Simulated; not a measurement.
The system is TlCl.

```
CELL_PARAMETERS angstrom
3.83400 0.00000 0.00000
0.00000 3.83400 0.00000
0.00000 0.00000 3.83400
ATOMIC_POSITIONS crystal
Tl 0.00000 0.00000 0.00000
Cl 0.50000 0.50000 0.50000
```

Base run:

| Quantity | Value |
| --- | --- |
| Program | unnamed code |
| Functional | r2SCAN |
| Potentials or basis | built-in PAW |
| Cutoff | 500 eV (not typed: the program's choice for these potentials) |
| k mesh | 7 × 7 × 7 |
| Occupations | fermi-dirac, width 0.05 eV |
| Spin | no spin polarisation |

Its results: pressure 0.1 GPa.

The run is repeated on the same cell with these changes: functional from r2SCAN to BLYP; cutoff from 500 eV (not typed: the program's choice for these potentials) to 420 eV (not typed: the program's choice for these potentials). What comes out?

Pressure 3.6 GPa.

Caveats: the PAW data sets come from PBE, with cores solved anew for the run's functional, which leaves a small shift of forces and pressure.

Wall-clock times with 2 atoms in the input: BLYP band structure, 3.7 s; r2SCAN band structure, 7.8 s. They ran on 2 threads of Intel Xeon at 2.5 GHz (Skylake/Cascade Lake). Each time covers all that its run computed. The hosts were shared, and the program was a development build.
